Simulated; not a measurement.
# MnIr (P4/mmm): single point with PBEsol0

Aim: the single point of MnIr with PBEsol0.

Program: an electronic-structure code. These are calculated values, not measurements. Logs are shortened: lines on timing, memory, paths and dates and some standing lists are left out, and cuts for length are marked.

### 1 Starting point

Symmetry: P4/mmm, No. 123, tetragonal system. Conventional cell: a = 2.726 Å, b = 2.726 Å, c = 3.643 Å, α = 90.00°, β = 90.00°, γ = 90.00°. Ir (site symmetry 4/mmm) has 8 Mn at 2.65 Å and 4 Ir at 2.73 Å as nearest neighbours. Mn (site symmetry 4/mmm) has 8 Ir at 2.65 Å and 4 Mn at 2.73 Å as nearest neighbours.

### 2 Single point, PBEsol0, collinear spin, ferromagnetic start

Input file input.yaml:

```yaml
crystal:
  lattice:
    - [2.7258966415, 0.0, 0.0]
    - [0.0, 2.7258966415, 0.0]
    - [0.0, 0.0, 3.643]
  atoms:
    - { symbol: Ir, position: [0.0, 0.0, 0.0], spin: 0.6 }
    - { symbol: Mn, position: [0.5, 0.5, 0.5], spin: 4.0 }
hamiltonian:
  xc: { exchange: pbesol, correlation: pbesol, exx: { coeff: 0.25 } }
  pseudopotentials: { kind: paw }
magnetization:
  spin_polarized: true
kpoints:
  mp_grid: { grid: [5, 5, 4] }
scf:
  occupations: { method: fermi_dirac, width: 0.05 }
output:
  forces: true
  stress: true
  eigenvalues: true
  write_density: true
  write_potential: true
  elf: true
  volumetric_format: npy
```

Potentials or basis: built-in PAW.

Launch:

```console
> dft run input.yaml --threads 2 --pin off --max-ram 5632MiB --backend cpu --events-out ev --progress --plain --runs-dir out
```

Log:

```text
Warning: output.stress: scf.convergence.dr2_threshold = 1e-7 eV (the SCF's general default) is looser than the 2e-10 eV advised for a printed stress (1e-10 eV for each atom of the cell: 2). What an SCF threshold leaves in a stress goes as its square root, and in the free energy as the threshold itself, and one threshold admits the most on a small cell: of the crystals measured, under no hybrid functional and no lock of the moments, on runs that ended without the residual-converged pass, on stresses that held no estimate of that error, the worst erred by over 100 MPa in a component at 1e-7 eV an atom and by under 5 at 1e-10. Set scf.convergence.dr2_threshold to 2e-10 eV or tighter. The threshold is an SCF's pass mark: one that does not reach it within its budget of iterations ends unconverged, or closes short of it on a stop that the run arms, and scf.convergence.dr2_threshold's page says what that costs each kind of run
Warning: output.stress: scf.exx.energy_threshold = 1e-6 eV is looser than the 2e-8 eV advised for a stress under a hybrid functional (1e-8 eV for each atom of the cell: 2). Every SCF of the exchange loop can meet its threshold on dr2 while the loop round them stops early: no threshold on dr2 bounds what that leaves in the stress. Set scf.exx.energy_threshold to 2e-8 eV or tighter. The threshold is the loop's pass mark: a loop that does not reach it within its budget of cycles ends unconverged, and scf.exx.energy_threshold's page has the law
Warning: RAYON_NUM_THREADS=2 ignored (pool sized by the plan → 2); use --threads N
Engine: dft, aarch64-unknown-linux-gnu
Pseudopotentials: kind: paw
Pseudopotential: Ir, paw, valence charge 17, recommended cutoff 420 eV (normal), Ir.paw
Pseudopotential: Mn, paw, valence charge 15, recommended cutoff 420 eV (normal), Mn.paw
Functional definition: unnamed
  parameter a_1 = 0.25
  exchange = (1 - a_1)*pbe_x(mu = 0.12345679012345678) + a_1*exact_x
  correlation = pbe_c(beta = 0.046)
Crystal: 2 atoms, lattice volume = 27.069 Å³
Basis set: ecut = 420 eV, 537 PW (Γ), exchange–correlation on 40×40×50 points (8 copies of the dense FFT grid, shifted against one another)
Bands: 23, of which v1, the nominal top of the filled ones, is band 16 counted from 1 (15 counted from 0)
Symmetry: 16 space group operations
Space group: P4/mmm (ITA 123), of the structure as read, at distance tolerance 3.0e-5 Å
Magnetic group: BNS 123.339 (UNI 999), of the structure as read, at distance tolerance 3.0e-5 Å
k-points: 18 of 100
Non-local potential: Ir, projectors of the file, l = 0: 3, l = 1: 2, l = 2: 2, l = 3: 1
Non-local potential: Mn, projectors of the file, l = 0: 3, l = 1: 2, l = 2: 3, l = 3: 1
PAW form: soft (Blöchl's): semilocal exchange-correlation on the pseudo side does not see the compensation charge
PAW frozen core: Ir, regenerated for the run's functional, and the local potential with it (the file was generated under x = pbe(κ = 0.804, μ = 0.2195149727645171), c = pbe(β = 0.06672455060314922))
PAW frozen core: Mn, regenerated for the run's functional, and the local potential with it (the file was generated under x = pbe(κ = 0.804, μ = 0.2195149727645171), c = pbe(β = 0.06672455060314922))
PAW one-centre angular grid: Ir, 590 points (default); XC on 64 Gauss nodes
PAW one-centre angular grid: Mn, 590 points (default); XC on 64 Gauss nodes
Initial density: superposition of atomic densities (chi_scale 0.1, normalization cell)
Starting moments: Σ|m| = 4.6 μB on 2 of 2 sites
Initial wavefunctions: pseudopotential atomic-orbital guess
Functional: x = pbesol(κ = 0.804, μ = 0.12345679012345678), c = pbesol(β = 0.046), warm-up for x = 0.75 pbesol(κ = 0.804, μ = 0.12345679012345678) + 0.25 exact, c = pbesol(β = 0.046)
iter 1 solved again at ethr=3.53e-3 eV; its pass at ethr=1.00e-1 eV (dr2=1.13e0 eV) is discarded
SCF iter   1: F=—  HF=-15667.630088 eV  |F-HF|=—  |Δ(HF+E_count)|=         —  Δρ=8.70e-2 (↑8.70e-2 ↓6.37e-2)  dr2=1.13e0  dr2_m=1.22e0  M=2.935 μB ∫|m|=3.090 μB  β_m=0.30  ethr=3.53e-3  ⟨swp⟩=2.9  Hψ=4088  notcnv=0
preconditioner: auto → none  [metal: Δε(μ)=0.026 eV  Ē_g=9.524 eV  σ=0.050 eV  W_gap=0.13  n_scr=6 (ndim 8)  ℏωp=28.5 eV  f_vac=0.000  D(μ)=1.94/eV (n_scr^D=20)  sad-step TF]
SCF iter   2: F=—  HF=-15667.690341 eV  |F-HF|=—  |Δ(HF+E_count)|=   6.03e-2  Δρ=6.52e-2 (↑6.52e-2 ↓4.19e-2)  dr2=3.69e-1  dr2_m=6.50e-1  M=2.914 μB ∫|m|=3.086 μB  β_m=0.30  ethr=3.52e-3  ⟨swp⟩=2.0  Hψ=1656  notcnv=0
SCF iter   3: F=—  HF=-15667.779131 eV  |F-HF|=—  |Δ(HF+E_count)|=   8.88e-2  Δρ=5.72e-2 (↑3.19e-2 ↓5.72e-2)  dr2=9.53e-1  dr2_m=3.66e-1  M=2.735 μB ∫|m|=3.011 μB  β_m=0.30  ethr=1.15e-3  ⟨swp⟩=3.5  Hψ=2057  notcnv=0  defer=3
[... 253 lines left out ...]
hybrid SCF converged: 3 outer / 42 inner (+0 warm-up), last move |dexx| = 3.29e-9 eV, tail = 6.58e-9 eV
Magnetization: 3.5012 μB (17.7506 up, 14.2494 down)
Absolute magnetization: 4.5195 μB (∫|ρ↑−ρ↓|, with the PAW one-centre terms)
Spin contamination: 0.5764 ħ² per cell (⟨S²⟩ above its minimum at these occupations)
Per-site moments (μB) at R_I (Å): [(-0.39912120161891834, 1.0939511276915523), (3.8899701989670343, 1.0939511276915523)]
Free energy (F): -15712.629103 eV
Frozen-core exchange: fock
Harris-Foulkes:  -15712.629103 eV  (|F-HF|=3.20e-10)
Internal energy: -15712.626139 eV  (E = F + TS)
E sigma→0 (E₀):  -15712.627621 eV
Entropy (-TS):   -0.002964 eV (-1.482 meV/atom)
Fermi energy:    21.106581 eV
--- Per-component energies (eV) ---
  E_band       = -389.094088
  E_kinetic    = 926.013172
  E_local      = -2834.688682  (includes V_loc(G=0)·N_el)
  E_nonlocal   = 326.401875
  E_hartree    = 1134.560764
  E_xc         = -292.929362
  E_vxc        = -342.908850  (∫ρ·V_xc dr)
  E_exx        = -136.230638  (= α·E_x^exact, valence–valence)
  E_paw        = -10357.190330  (= ΣΔE_a)
  E_vpaw       = -460.571531  (= ΣTr[D̂ρ^β])
  E_aug_tail   = 0.000035  (compensation charges beyond the density's cutoff)
  E_ewald      = -4476.479480
  E_core_change = -2.083494  (= ΣΔE_core)
  E_smearing   = -0.002964  (= −TS)
  E_closure    = -0.000000  (closes the sum)
  Σ components = -15712.629103   (vs F -15712.629103, Δ=0.00e0)
--- Forces (eV/Å), atoms counted from 1 ---
  atom   1  Ir    -0.00000000    -0.00000000     0.00000000
  atom   2  Mn     0.00000000     0.00000000     0.00000000
  max |Σ_I F_I| component: 4.93e-29 eV/Å
--- Stress (GPa, compression-positive) ---
       15.671450       0.000000       0.000000
        0.000000      15.671450       0.000000
        0.000000       0.000000      -9.517561
  P = ⅓ Tr σ = 7.2751 GPa (72.751 kbar)
--- Band table (eV; the first three rows and the last of 36) ---
  k-point 0 ↑: bands = ["-75.5139", "-66.4714", "-33.9079", "-33.8193", "-33.8193", "-31.0347", "-30.7380", "-30.7380", "9.7570", "12.7238", "13.2784", "16.0770", "16.0770", "16.4929", "17.0717", "18.0202", "22.0249", "22.0249", "22.1939", "24.4035", "33.8323", "33.8323", "33.9590"]
  k-point 1 ↑: bands = ["-75.5141", "-66.4717", "-33.8951", "-33.8154", "-33.8154", "-31.0658", "-30.7360", "-30.7360", "10.7037", "13.1207", "13.6615", "15.9577", "16.4095", "16.4095", "17.1637", "17.5103", "20.4980", "20.4980", "21.5432", "22.1835", "35.7782", "35.7782", "36.9323"]
  k-point 2 ↑: bands = ["-75.5133", "-66.4719", "-33.8815", "-33.8126", "-33.8126", "-31.0911", "-30.7383", "-30.7383", "12.2943", "13.4578", "14.4359", "15.0349", "16.7307", "16.9162", "16.9162", "17.2607", "18.5039", "19.3311", "19.3311", "22.1676", "37.7046", "37.9835", "39.2768"]
  k-point 17 ↓: bands = ["-75.7440", "-61.1305", "-31.5618", "-31.5548", "-31.2717", "-28.2025", "-28.1974", "-28.1589", "14.3026", "15.1471", "15.4912", "19.0786", "19.3885", "19.3895", "19.9234", "23.8398", "25.2388", "26.4620", "28.8886", "29.7523", "32.6608", "33.0913", "33.2204"]
```

It took 80 s on 2 threads of Arm Neoverse V1, shared host; peak memory 0.8 GiB.

Results:

```yaml
Free_energy: -15712.6291 eV
Pressure: 7.3 GPa
Band_gap_on_the_k_mesh: none (metal or under the smearing width)
Net_moment: 3.50 μB per cell
Absolute_moment: 4.52 μB per cell
Site_moments: Ir -0.40; Mn +3.89 μB
```

Caveat: the k mesh is coarse (spacing up to 0.46 Å⁻¹), so the values aren't converged, least of all with exact exchange; the magnetic or orbital state may not be the lowest; the PAW data sets come from PBE, with cores solved anew for the run's functional, which leaves a small shift of forces and pressure; the starting moments weren't kept; the thresholds are loose for stress. The run has no spin-orbit coupling, so splittings on Ir are missing.
